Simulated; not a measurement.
**CaBr2: the band gap up the ladder of functionals**

One table from this session's results is given with a row withheld; the runs are named, their logs left out.

The runs shown are made with an electronic-structure code. PAW datasets, plane waves. Computed at 0 K without zero-point motion; spin polarisation is off.

## Starting point

The cell was relaxed beforehand with r2SCAN.

It is tetragonal, P4_2/mnm (No. 136); a = 6.810 Å, c = 4.359 Å in the conventional setting, 33.69 Å³ an atom. Near Ca stand 6 Br at 2.90–2.91 Å; near Br stand 3 Ca at 2.90–2.91 Å.

Coordinates:

```xyz
6
Lattice="6.8104 0.0000 0.0000 0.0000 6.8104 0.0000 0.0000 0.0000 4.3585" Properties=species:S:1:pos:R:3 pbc="T T T"
Ca    0.0000    0.0000    0.0000
Ca    3.4052    3.4052    2.1793
Br    5.4612    1.3492    2.1793
Br    4.7544    4.7544    0.0000
Br    2.0560    2.0560    0.0000
Br    1.3492    5.4612    2.1793
```

Set-up of the first run:

File input.yaml:

```yaml
crystal:
  lattice:
    - [6.8104047949, 0.0, 0.0]
    - [0.0, 6.8104047949, 0.0]
    - [0.0, 0.0, 4.3585343605]
  atoms:
    - { symbol: Ca, position: [0.0, 0.0, 0.0] }
    - { symbol: Ca, position: [0.5, 0.5, 0.5] }
    - { symbol: Br, position: [0.8018890989, 0.1981109011, 0.5] }
    - { symbol: Br, position: [0.6981109011, 0.6981109011, 0.0] }
    - { symbol: Br, position: [0.3018890989, 0.3018890989, 0.0] }
    - { symbol: Br, position: [0.1981109011, 0.8018890989, 0.5] }
kpoints:
  mp_grid: { grid: [4, 4, 6] }
  band_path:
    path:
      - [[0.0, 0.0, 0.0], [-1.813218931551e-52, 0.5, 0.0], [0.5, 0.5, 0.0], [0.0, 0.0, 0.0], [0.0, 0.0, 0.5], [-1.813218931551e-52, 0.5, 0.5], [0.5, 0.5, 0.5], [0.0, 0.0, 0.5]]
      - [[-1.813218931551e-52, 0.5, 0.0], [-1.813218931551e-52, 0.5, 0.5]]
      - [[0.5, 0.5, 0.0], [0.5, 0.5, 0.5]]
    npoints: 10
hamiltonian:
  xc: pbe
scf:
  occupations: { method: fermi_dirac, width: 0.02 }
  n_extra_bands: 5
output:
  forces: true
  stress: true
  eigenvalues: true
```

On the command line:

```sh
$ dft run input.yaml --threads 4 --pin off --max-ram 5529MiB --backend cpu --events-out ev --progress --plain --runs-dir out
```

Among the steps run: PBE band path; r2SCAN; HSE06; PBE+SOC; PBE0; LDA; DDH-PBE0; Hartree-Fock.

One of the session's tables, all rows but one given; the rest of the session is left out.

| level | gap (eV) |
| --- | --- |
| PBE | ? |
| r2SCAN | 5.00 |
| HSE06 | 5.75 |
| PBE+SOC | 4.42 |
| PBE0 | 6.46 |
| LDA | 4.16 |
| DDH-PBE0 | 6.98 |
| Hartree-Fock | 12.37 |

Q: Estimate the row for PBE from the others.

**Answer.** gap (eV): 4.44. In the column «gap (eV)» it lies between PBE+SOC (4.42) and r2SCAN (5.00).

Meshes: PBE 4×4×6, r2SCAN 4×4×6, HSE06 2×2×4, PBE+SOC 4×4×6, PBE0 2×2×4, LDA 4×4×6, DDH-PBE0 2×2×4, Hartree-Fock 2×2×4

What this shows: LDA gives the least gap, 4.16 eV, and Hartree-Fock the largest, 12.37 eV. Against HSE06, PBE is short by 1.31 eV, at 77 % of it, and r2SCAN 87 %. PBE0 lies 0.71 eV above HSE06, which differs from it by screening the long-range exchange.

To keep in mind: Warnings in the runs' records: stress exchange threshold loose, stress scf threshold loose.

Time and hardware: 8 timed runs behind this (inputs of 6 atoms) needed 2.9 to 57 s of wall time each (median 29 s), on 4 threads of Arm Neoverse V2. Of these: LDA single point, 2.9 s; PBE band structure, 5.5 s; r2SCAN single point, 6.1 s; PBE0 single point, 34 s; HSE06 single point, 35 s. Each time covers all that its run computed. The hosts were shared, so the times are rough. The program was a development build.
